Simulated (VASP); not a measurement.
# MgTe (P6_3/mmc) in VASP: equation of state, part 2 of 2

VASP 6.6.1.

## Step 4: Equation of state, PBE, 25.86 Å³/atom (volume scaled by 0.98)

INCAR reads:

```
ALGO = Normal
EDIFF = 1E-7
ENCUT = 520
GGA = PE
ISIF = 2
ISMEAR = -1
LASPH = True
LCHARG = False
LREAL = False
LWAVE = False
NBANDS = 16
NELM = 80
PREC = Accurate
SIGMA = 0.05
```

KPOINTS reads:

```
k-points
0
Gamma
  7 7 4
```

POSCAR reads:

```
MgTe
1.0
    4.1860095141      0.0000000000      0.0000000000
   -2.0930047571      3.6251905797      0.0000000000
    0.0000000000      0.0000000000      6.8160559508
Te Mg
2 2
Direct
    0.6666666667      0.3333333333      0.7500000000
    0.3333333333      0.6666666667      0.2500000000
    0.0000000000      0.0000000000      0.0000000000
    0.0000000000      0.0000000000      0.5000000000
```

Potentials or basis: VASP PAW PBE potentials, release 64 (Te, Mg).

The run is started by

```bash
> cat potpaw_PBE.64/Te/POTCAR potpaw_PBE.64/Mg/POTCAR > POTCAR
> mpirun -np 1 vasp_std > vasp.out
```

OUTCAR:

```text
EDIFF = 1E-7
   ENCUT = 520
   GGA = PE
   ISIF = 2
   ISMEAR = -1
   LASPH = True
   LREAL = False
   NELM = 80
   PREC = Accurate

 Found     24 irreducible k-points:

 Following reciprocal coordinates:
            Coordinates               Weight
  0.000000  0.000000  0.000000      1.000000
  0.142857  0.000000  0.000000      6.000000
  0.285714  0.000000  0.000000      6.000000
  0.428571  0.000000  0.000000      6.000000
  0.142857  0.142857  0.000000      6.000000
  0.285714  0.142857  0.000000     12.000000
   k-points           NKPTS =     24   k-points in BZ     NKDIM =     24   number of bands    NBANDS=     16
   number of dos      NEDOS =    301   number of ions     NIONS =      4
   total plane-waves  NPLWV =  55296
   dimension x,y,z NGX =    32 NGY =   32 NGZ =   54
   dimension x,y,z NGXF=    64 NGYF=   64 NGZF=  108
   ions per type =               2   2
   NGX,Y,Z   is equivalent  to a cutoff of  12.71, 12.71, 13.17 a.u.
   NGXF,Y,Z  is equivalent  to a cutoff of  25.42, 25.42, 26.34 a.u.
 SYSTEM =  unknown system
   PREC   = accura    normal or accurate (medium, high low for compatibility)
   ISTART =      0    job   : 0-new  1-cont  2-samecut
   ICHARG =      2    charge: 1-file 2-atom 10-const
   ISPIN  =      1    spin polarized calculation?
   LNONCOLLINEAR =      F non collinear calculations
   LSORBIT =      F    spin-orbit coupling
   LASPH  =      T    aspherical Exc in radial PAW
   ENCUT  =  520.0 eV  38.22 Ry    6.18 a.u.   7.78  7.78 12.67*2*pi/ulx,y,z
   NELM   =     80;   NELMIN=  2; NELMDL= -5     # of ELM steps
   EDIFF  = 0.1E-06   stopping-criterion for ELM
   LREAL  =      F    real-space projection
   EDIFFG = 0.1E-05   stopping-criterion for IOM
   NSW    =      0    number of steps for IOM
   IBRION =     -1    ionic relax: 0-MD 1-quasi-New 2-CG
   NFREE  =      0    steps in history (QN), initial steepest desc. (CG)
   ISIF   =      2    stress and relaxation
   ISYM   =      2    0-nonsym 1-usesym 2-fastsym
   POTIM  = 0.5000    time-step for ionic-motion
   TEBEG  =    0.0;   TEEND  =   0.0 temperature during run
   PSTRESS=    0.0 pullay stress
   NELECT =      16.0000    total number of electrons
   NUPDOWN=      -1.0000    fix difference up-down
   EMIN   =  10.00;   EMAX   =-10.00  energy-range for DOS
   EFERMI =   0.00;   METHOD = LEGACY
   ISMEAR =    -1;   SIGMA  =   0.05  broadening in eV -4-tet -1-fermi 0-gaus
   EFERMI_NEDOS =   21; number of points for ismear=-14 and -15
   IALGO  =     38    algorithm
   IMIX   =      4    mixing-type and parameters
     AMIX     =   0.40;   BMIX     =  1.00
     AMIX_MAG =   1.60;   BMIX_MAG =  1.00
  volume/ion in A,a.u.               =      25.86       174.50
  Fermi-wavevector in a.u.,A,eV,Ry     =   0.878807  1.660704 10.507799  0.772301
  Thomas-Fermi vector in A             =   1.998944
   LORBIT       =      0    0 simple, 1 ext, 2 COOP (PROOUT), +10 PAW based schemes
   GGA     = PE    functional components
   LHFCALC =     F    Hartree Fock is set to
   AEXX    =    0.0000 exact exchange contribution
   IVDW    =     0    specifies the selected vdW correction
   LEPSILON=     F    determine dielectric tensor
   LRPA    =     F    only Hartree local field effects (RPA)
 non-spin polarized calculation
  energy-cutoff  :      520.00
  volume of cell :      103.43
 maximum number of plane-waves:      2810
 NGX is ok and might be reduce to    32
   NGX = 15   NGY = 15   NGZ = 25

 number of electron      16.0000001 magnetization

 Free energy of the ion-electron system (eV)
  ---------------------------------------------------
  ext. energy  EPLUGINS =         0.00000000
  ---------------------------------------------------
  free energy    TOTEN  =       -12.60247153 eV

  energy without entropy =      -12.60247028  energy(sigma->0) =      -12.60247091

 E-fermi :   5.2565     XC(G=0):  -9.1317

 val. band max:        4.7604417231   @ k =   0.0000   0.0000   0.0000
 cond. band min:       5.8064432423   @ k =   0.2857   0.2857   0.0000
 fundamental gap:      1.0460015192
 Fermi energy:         5.2564590184

 k-point     1 :       0.0000    0.0000    0.0000
  band No.  band energies     occupation
      1      -6.8177      2.00000
      2      -5.6437      2.00000
      3      -0.2163      2.00000
      4       4.1640      2.00000
      5       4.1640      2.00000
      6       4.6051      2.00000
[... 8 lines left out ...]
     15      11.1294      0.00000
     16      11.3502      0.00000
[... 77 lines left out ...]
 k-point     6 :       0.2857    0.1429    0.0000
  band No.  band energies     occupation
      1      -5.9109      2.00000
      2      -5.2778      2.00000
      3       0.6062      2.00000
      4       1.1911      2.00000
      5       1.5001      2.00000
      6       2.7211      2.00000
[... 8 lines left out ...]
     15      11.7281      0.00000
     16      13.1304      0.00000

 [... further k-points ...]

------------------------ aborting loop because EDIFF is reached ----------------------------------------

  FORCE on cell =-STRESS in cart. coord.  units (eV):
  Direction    XX          YY          ZZ          XY          YZ          ZX
  --------------------------------------------------------------------------------------
  -------------------------------------------------------------------------------------
  Total        0.9926001      0.9926001      0.9285749     -0.0000000     -0.0000000      0.0000000
  in kB       15.3751967     15.3751967     14.3834582     -0.0000000     -0.0000000      0.0000000
  external PRESSURE =      15.0446172 kB  Pullay stress =       0.0000000 kB

 VOLUME and BASIS-vectors are now :
 -----------------------------------------------------------------------------
  energy-cutoff  :      520.00
  volume of cell :      103.43
      direct lattice vectors                 reciprocal lattice vectors
     4.186009514  0.000000000  0.000000000     0.238891000  0.137923783  0.000000000
    -2.093004757  3.625190580  0.000000000     0.000000000  0.275847567  0.000000000
     0.000000000  0.000000000  6.816055951     0.000000000  0.000000000  0.146712411

 POSITION                                       TOTAL-FORCE (eV/Angst)
 -----------------------------------------------------------------------------------
      2.09300      1.20840      5.11204         0.000000      0.000000      0.000000
     -0.00000      2.41679      1.70401        -0.000000      0.000000      0.000000
      0.00000      0.00000      0.00000         0.000000      0.000000      0.000000
      0.00000      0.00000      3.40803         0.000000      0.000000      0.000000
 -----------------------------------------------------------------------------------
    total drift:                               -0.000000      0.000000     -0.000000

  FREE ENERGIE OF THE ION-ELECTRON SYSTEM (eV)
  ---------------------------------------------------
  free  energy   TOTEN  =       -12.6024715334 eV

  energy  without entropy=      -12.6024702848  energy(sigma->0) =      -12.60247091
```

OSZICAR:

```text
N       E                     dE             d eps       ncg     rms          rms(c)
DAV:   1     0.503787681905E+02    0.50379E+02   -0.55241E+03   768   0.780E+02
DAV:   2    -0.915175848879E+01   -0.59531E+02   -0.53664E+02  1032   0.117E+02
DAV:   3    -0.129039518039E+02   -0.37522E+01   -0.37352E+01  1056   0.309E+01
DAV:   4    -0.129603429458E+02   -0.56391E-01   -0.56388E-01   984   0.449E+00
DAV:   5    -0.129610763931E+02   -0.73345E-03   -0.73344E-03  1064   0.458E-01    0.473E+00
DAV:   6    -0.126686818012E+02    0.29239E+00   -0.27494E-01   912   0.228E+00    0.321E+00
DAV:   7    -0.126058050982E+02    0.62877E-01   -0.25023E-01  1000   0.220E+00    0.105E+00
DAV:   8    -0.126023948706E+02    0.34102E-02   -0.15436E-02   832   0.612E-01    0.322E-01
DAV:   9    -0.126024736916E+02   -0.78821E-04   -0.67738E-04  1008   0.154E-01    0.713E-02
DAV:  10    -0.126024668475E+02    0.68441E-05   -0.20302E-05   936   0.264E-02    0.280E-02
DAV:  11    -0.126024725447E+02   -0.56972E-05   -0.16226E-05   904   0.240E-02    0.195E-02
DAV:  12    -0.126024721522E+02    0.39249E-06   -0.31602E-07  1008   0.348E-03    0.957E-03
DAV:  13    -0.126024715022E+02    0.65005E-06   -0.22840E-07   816   0.223E-03    0.243E-03
DAV:  14    -0.126024715334E+02   -0.31243E-07   -0.19865E-08   480   0.686E-04
   1 F= -.12602472E+02 E0= -.12602471E+02  d E =-.124859E-05
```

stdout:

```text
POSCAR found type information on POSCAR TeMg
 POSCAR found :  2 types and       4 ions
 scaLAPACK will be used
 LDA part: xc-table for (Slater+PW92), standard interpolation
 POSCAR, INCAR and KPOINTS ok, starting setup
 FFT: planning ... GRIDC
 FFT: planning ... GRID_SOFT
 FFT: planning ... GRID
 WAVECAR not read
 entering main loop
```

It took 29 s on 1 thread of Intel Xeon Platinum 8488C (Sapphire Rapids), shared host; peak memory 0.23 GiB.

What came out:

- Free energy: -12.6025 eV
- Pressure: 1.5 GPa
- Band gap on the k mesh: 1.05 eV, indirect (least direct gap 1.97 eV)

Caveat: spin-orbit coupling is left out, which moves the levels of the heavy elements; an odd mesh through Γ misses points on the zone boundary, where band edges often lie.

## Step 5: Equation of state, PBE, 26.91 Å³/atom (volume scaled by 1.02)

INCAR reads:

```
PREC = Accurate ; ENCUT = 520
EDIFF = 1E-7 ; ISMEAR = -1
SIGMA = 0.05 ; LREAL = False
LASPH = True ; NELM = 100
ALGO = Normal ; ISIF = 2
LWAVE = False ; LCHARG = False
GGA = PE ; NBANDS = 16
```

KPOINTS reads:

```
Automatic mesh
0
Gamma
  7 7 4
```

POSCAR reads:

```
MgTe
1.0
    4.2422042668      0.0000000000      0.0000000000
   -2.1211021334      3.6738566631      0.0000000000
    0.0000000000      0.0000000000      6.9075575533
Te Mg
2 2
Direct
    0.6666666667      0.3333333333      0.7500000000
    0.3333333333      0.6666666667      0.2500000000
    0.0000000000      0.0000000000      0.0000000000
    0.0000000000      0.0000000000      0.5000000000
```

The run is started by

```bash
> cat potpaw_PBE.64/Te/POTCAR potpaw_PBE.64/Mg/POTCAR > POTCAR
> mpirun -np 1 vasp_std > vasp.out
```

It took 32 s on 1 thread of Intel Xeon Platinum 8488C (Sapphire Rapids), shared host; peak memory 0.24 GiB.

The run converged. Its results:

```yaml
Free_energy: -12.6156 eV
Pressure: -0.4 GPa
Band_gap_on_the_k_mesh: 1.04 eV, indirect (least direct gap 1.74 eV)
```

Caveat: spin-orbit coupling is left out, which moves the levels of the heavy elements; an odd mesh through Γ misses points on the zone boundary, where band edges often lie.

## Step 6: Equation of state, PBE, 27.44 Å³/atom (volume scaled by 1.04)

INCAR reads:

```
SYSTEM = MgTe
PREC = Accurate
ENCUT = 520
EDIFF = 1E-7
ISMEAR = -1
SIGMA = 0.05
LREAL = .False.
LASPH = .True.
NELM = 80
ALGO = Normal
ISIF = 2
LWAVE = .False.
LCHARG = .False.
GGA = PE
NBANDS = 16
```

KPOINTS reads:

```
regular mesh
0
Gamma
  7 7 4
  0 0 0
```

POSCAR reads:

```
MgTe
1.0
    4.2697518197      0.0000000000      0.0000000000
   -2.1348759098      3.6977135437      0.0000000000
    0.0000000000      0.0000000000      6.9524130800
Te Mg
2 2
Direct
    0.6666666667      0.3333333333      0.7500000000
    0.3333333333      0.6666666667      0.2500000000
    0.0000000000      0.0000000000      0.0000000000
    0.0000000000      0.0000000000      0.5000000000
```

Potentials or basis: VASP PAW PBE potentials, release 64 (Te, Mg).

The run is started by

```bash
> cat potpaw_PBE.64/Te/POTCAR potpaw_PBE.64/Mg/POTCAR > POTCAR
> mpirun -np 1 vasp_std > vasp.out
```

Wall time 28 s (1 thread of Intel Xeon Platinum 8488C (Sapphire Rapids), shared host); peak memory 0.24 GiB.

It converged, with:

- Free energy: -12.6042 eV
- Pressure: -1.3 GPa
- Band gap on the k mesh: 1.03 eV, indirect (least direct gap 1.62 eV)

Caveat: spin-orbit coupling is left out, which moves the levels of the heavy elements; an odd mesh through Γ misses points on the zone boundary, where band edges often lie.

## Step 7: Equation of state, PBE, 27.97 Å³/atom (volume scaled by 1.06)

INCAR reads:

```
SYSTEM = MgTe
PREC = Accurate ; ENCUT = 520
EDIFF = 1E-7 ; ISMEAR = -1
SIGMA = 0.05 ; LREAL = .FALSE.
LASPH = .TRUE. ; NELM = 80
ALGO = Normal ; ISIF = 2
LWAVE = .FALSE. ; LCHARG = .FALSE.
GGA = PE ; NBANDS = 16
```

KPOINTS reads:

```
Automatic mesh
0
G
  7 7 4
  0 0 0
```

POSCAR reads:

```
MgTe
1.0
    4.2969484244      0.0000000000      0.0000000000
   -2.1484742122      3.7212664942      0.0000000000
    0.0000000000      0.0000000000      6.9966971598
Te Mg
2 2
Direct
    0.6666666667      0.3333333333      0.7500000000
    0.3333333333      0.6666666667      0.2500000000
    0.0000000000      0.0000000000      0.0000000000
    0.0000000000      0.0000000000      0.5000000000
```

The run is started by

```bash
> cat potpaw_PBE.64/Te/POTCAR potpaw_PBE.64/Mg/POTCAR > POTCAR
> mpirun -np 1 vasp_std > vasp.out
```

Wall time 32 s (1 thread of Intel Xeon Platinum 8488C (Sapphire Rapids), shared host); peak memory 0.23 GiB.

It converged, with:

- Free energy: -12.5824 eV
- Pressure: -2.0 GPa
- Band gap on the k mesh: 1.03 eV, indirect (least direct gap 1.52 eV)

Caveat: spin-orbit coupling is left out, which moves the levels of the heavy elements; an odd mesh through Γ misses points on the zone boundary, where band edges often lie.

## Step 8: Equation of state, PBE

Potentials or basis: VASP PAW PBE potentials, release 64 (Te, Mg).

No new run: the results of the series are fitted here.

Results:

- Equilibrium volume: 26.66 Å³/atom
- Bulk modulus at fixed shape and positions: 47 GPa
- Pressure derivative of the bulk modulus: 4.2

Energy against volume, from the lowest point:
```csv
volume (Å³/atom),energy (meV/atom)
24.803,20.85
25.331,10.09
25.859,3.29
26.386,0.04
26.914,0.00
27.442,2.85
27.969,8.30
```

Caveat: the cell was scaled at fixed shape and fractional positions, which overstates the stiffness of a crystal with free parameters, most of all of layers and chains.
